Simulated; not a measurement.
# NaVS2 under changes of volume

One of the cells (18.115 Å³/atom); the others are scaled copies at fixed shape and fractional positions:

```
CELL_PARAMETERS angstrom
1.79930 1.03883 6.46105
-1.79930 1.03883 6.46105
0.00000 -2.07765 6.46105
ATOMIC_POSITIONS crystal
V 0.00000 0.00000 0.00000
S 0.73562 0.73562 0.73562
S 0.26438 0.26438 0.26438
Na 0.50000 0.50000 0.50000
```

The cell comes from a database or a generator and needn't be the stable form of this composition.

```yaml
Program: an electronic-structure code
Functional: PBE
Potentials_or_basis: built-in PAW
Cutoff: "420 eV (not typed: the program's choice for these potentials)"
k_mesh: 9 × 9 × 9
Occupations: fermi-dirac, width 0.05 eV
Spin: collinear spin, ferromagnetic start
Starting_moments: "[2.0, 0.0, 0.0, 0.0] μB"
```

```tsv
volume (Å³/atom)	energy over the lowest point (meV/atom)	pressure (GPa)	largest force (eV/Å)
17.028	?	?	?
17.391	6.03	3.1	0.055
17.753	1.12	1.4	0.073
18.115	0.00	-0.2	0.192
18.477	2.28	-1.7	0.301
18.840	7.63	-2.9	0.402
19.202	15.72	-4.1	0.495
```

Q: What does the run at 17.028 Å³/atom give?

A: Energy over the lowest point 15.15 meV/atom; pressure 5.1 GPa; largest force 0.194 eV/Å.

Worked out: A Birch-Murnaghan fit of order 3 (a polynomial in V^(-2/3)) to the other rows has its minimum at 18.05 Å³/atom with B0 = V·E''(V) = 76 GPa and B' = 4.3 at fixed shape and positions, which overstates the stiffness. It gives 15.19 meV/atom at 17.028 Å³/atom, against the run's 15.15, and -dE/dV = 5.0 GPa, against 5.1.

Energies are extrapolated to zero smearing.

Run times: 7 timed runs behind this (PBE single point; inputs of 4 atoms) took 10 to 13 s of wall time each (median 12 s), on 2 threads of Arm Neoverse V1. Launch command: `dft run input.yaml --threads 2 --pin off --max-ram 5120MiB --backend cpu --events-out ev --progress --plain --runs-dir out`. The hosts were shared, and the program was a development build.
